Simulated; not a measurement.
# What is wrong with this input? (Sn)

Intended: Sn, PBEsol, plane waves and PAW. The input:

```yaml
crystal:
  lattice:
    - [-1.59075, 1.59075, 2.91565]
    - [1.59075, -1.59075, 2.91565]
    - [1.59075, 1.59075, -2.91565]
  atoms:
    - { symbol: Sn, position: [0.0, 0.0, 0.0] }
basis:
  ecutwfc: 420
kpoints:
  mp_grid: { grid: [18, 18, 18] }
hamiltonian:
  xc: pbesol
scf:
  occupations: { method: gaussian, width: 0.1 }
  max_iter: 2
  convergence: { accept_max_iter: true }
  initial_density: { chi_scale: 0, normalization: atom }
output:
  forces: true
  stress: true
  eigenvalues: true
```

Command:

```bash
dft run input.yaml --threads 1 --pin off --max-ram 2560MiB --backend cpu --events-out ev --progress --plain --runs-dir out
```

The program printed (HF is the Harris–Foulkes energy, dr2 the density residual in eV):

```text
Warning: output.stress: scf.convergence.accept_max_iter lets an SCF close with its threshold on dr2 unmet. What such a close leaves in the stress no threshold then bounds, and a free energy that looks settled does not show it. To mend it, remove scf.convergence.accept_max_iter
Pseudopotential: Sn, paw, valence charge 14, recommended cutoff 420 eV (normal)
Crystal: 1 atom, lattice volume = 29.512 Å³
Basis set: ecut = 420 eV, 581 PW (Γ), exchange–correlation on 50×50×50 points (8 copies of the dense FFT grid, shifted against one another)
Bands: 11, of which v1, the nominal top of the filled ones, is band 7 counted from 1 (6 counted from 0)
Symmetry: 16 space group operations
Space group: I4/mmm (ITA 139), of the structure as read, at distance tolerance 3.1e-5 Å
k-points: 480 of 5832
PAW frozen core: Sn, regenerated for the run's functional, and the local potential with it (the file was generated under x = pbe(κ = 0.804, μ = 0.2195), c = pbe(β = 0.0667))
Initial density: superposition of atomic densities
SCF iter   1: HF=-5949.699292 eV  Δρ=1.09e-2  dr2=4.74e-2
SCF iter   2: F=-5949.677732 eV  HF=-5949.686178 eV  Δρ=6.91e-3  dr2=1.76e-2
stopped at the declared iteration budget: scf.max_iter = 2 spent with dr2 = 1.8e-2 eV against the standard gate 1.0e-7 eV (scf.convergence.accept_max_iter; the run is reported unconverged — every observable carries the unconverged density's error)
SCF 1 stopped at its iteration budget after 2 iterations (unconverged): F = -5949.677732 eV  dr2 = 1.76e-2
SCF stopped at the declared iteration budget after 2 iterations (unconverged)
Free energy (F): -5949.677732 eV
E sigma→0 (E₀):  -5949.676297 eV
Entropy (-TS):   -0.002870 eV (-2.870 meV/atom)
Fermi energy:    9.593021 eV
--- Forces (eV/Å), atoms counted from 1 ---
  atom   1  Sn    -0.00000000     0.00000000    -0.00000000
--- Stress (GPa, compression-positive) ---
       -3.346225       0.000000       0.000000
        0.000000      -3.346225       0.000000
       -0.000000      -0.000000      -5.557597
  P = ⅓ Tr σ = -4.0833 GPa (-40.833 kbar)
```

**Question.** Why did this happen?

**Answer.** The fault is an unconverged density accepted at the iteration limit. The numbers come from a density that isn't self-consistent. The cure is a higher limit and no acceptance.

The change to the input (which also takes the starting density of the reference run):

```diff
 scf:
-  max_iter: 2
-  convergence: { accept_max_iter: true }
-  initial_density: { chi_scale: 0, normalization: atom }
```

Result of the mended run: a pressure of -4.11 GPa, no gap.

The mended run took 23 s on 1 thread of Intel(R) Xeon(R) Processor @ 2.50GHz (Skylake/Cascade Lake), on a shared host, peak memory 0.45 GiB.

This form isn't the element's structure at ambient conditions.